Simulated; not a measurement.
## LiAsF6: short molecular dynamics at 450 K

Computed with DFT PBE, scalar-relativistic, plane waves, PAW. The runs took a 420 eV cutoff, a shifted (0.5, 0.5, 0.5 steps) 2×2×2 mesh and Fermi–Dirac smearing (0.039 eV). The mesh is coarse. No spin polarisation.

16 atoms, starting at 1.01 times the perfect crystal's volume (space group R-3, the cell as given, not relaxed at this level); Langevin thermostat at 450 K (friction 0.005 fs⁻¹), fixed cell; 44 steps of 1.5 fs. The run is short and not equilibrated.

First frame:

```xyz
16
Lattice="4.9025 0.0000 0.0000 0.0000 2.8305 -4.3384 0.0000 5.6609 4.3384" Properties=species:S:1:pos:R:3 pbc="T T T"
Li    0.0000    2.8305    2.1692
Li    2.4513    1.4152   -2.1692
As    0.0000    0.0000    0.0000
As    2.4513    4.2457    0.0000
F     0.5837    4.3584    3.3289
F     3.0350    2.9432   -1.0095
F     3.2874    5.4025   -1.0095
F     0.8362    1.1568   -1.0095
F     1.0314    4.3915   -1.0095
F     3.4826    5.8067    3.3289
F     1.6151    3.0890    1.0095
F     4.0663    7.3347    1.0095
F     3.8711    4.0999    1.0095
F     1.4199    2.6847   -3.3289
F     4.3188    4.1330   -3.3289
F     1.8676    5.5482    1.0095
```

| Property | Result |
| --- | --- |
| Mean temperature over the second half | 226 K |
| Mean pressure over the second half (kinetic part included) | 4.9 GPa |
| Mean potential energy above the perfect crystal (as given, at volume ratio 1; besides heat the difference comes from the crystal's own forces of up to 0.44 eV/Å and pressure of 6.6 GPa; its own run had another smearing, without effect beside its gap) | 22 meV/atom |
| Mean-square drift of As from first to last step (mean shift of all atoms removed) | 0.01 Å² |
| Mean-square drift of F from first to last step (mean shift of all atoms removed) | 0.03 Å² |
| Mean-square drift of Li from first to last step (mean shift of all atoms removed) | 0.05 Å² |

Pair distribution functions g(r), second half of the run, up to half the cell's height:

```tsv
r (Å)	As-F	F-F	F-Li
1.55	0.0	0.0	0.0
1.65	0.9	0.0	0.0
1.75	22.0	0.0	0.0
1.85	0.6	0.0	1.1
1.95	0.0	0.0	6.7
2.05	0.0	0.0	4.8
2.15	0.0	0.0	2.7
2.25	0.0	0.0	1.9
2.35	0.0	0.8	0.0
```

Along the run (potential energy from its first value; pressure with the kinetic part):

```
t (fs) T (K)  ΔE_pot (meV/atom) P (GPa)
   0.0    422                0.0      5.8
   1.5    403                0.2      5.6
   3.0    397                1.4      5.4
   4.5    372                3.4      5.1
   6.0    360                6.0      4.9
   7.5    322                9.0      4.7
   9.0    305               12.3      4.5
  10.5    258               15.6      4.3
  12.0    233               18.6      4.0
  13.5    208               20.9      3.8
  15.0    197               22.5      3.5
  16.5    197               23.6      3.3
  18.0    192               24.4      3.0
  19.5    184               24.8      2.9
  21.0    186               25.0      2.8
  22.5    191               25.0      2.8
  24.0    197               24.9      2.9
  25.5    196               24.8      3.1
  27.0    207               24.8      3.3
  28.5    220               24.9      3.6
  30.0    205               25.1      4.0
  31.5    188               25.4      4.4
  33.0    181               25.7      4.7
  34.5    184               25.9      5.1
  36.0    186               26.0      5.4
  37.5    200               26.2      5.8
  39.0    200               26.2      6.1
  40.5    197               25.8      6.3
  42.0    212               25.2      6.4
  43.5    244               24.5      6.4
  45.0    231               24.1      6.4
  46.5    239               23.9      6.3
  48.0    232               23.7      6.2
  49.5    245               23.6      6.0
  51.0    270               23.8      5.8
  52.5    273               24.2      5.4
  54.0    262               24.7      5.0
  55.5    261               25.4      4.6
  57.0    254               26.4      4.1
  58.5    232               27.2      3.7
  60.0    228               28.1      3.3
  61.5    232               29.3      2.9
  63.0    209               30.8      2.5
  64.5    207               32.3      2.2
  66.0    215               33.7      2.0
```

Wall time of the runs with 16 atoms in the input: PBE single point, 2 s; PBE dynamics run, 47 s. They ran on 4 threads (processor not recorded). Launch command: `dft run input.yaml --threads 4 --pin off --max-ram 5120MiB --backend cpu --events-out ev --progress --plain --runs-dir out`. This isn't a like-for-like benchmark. The program was a development build.
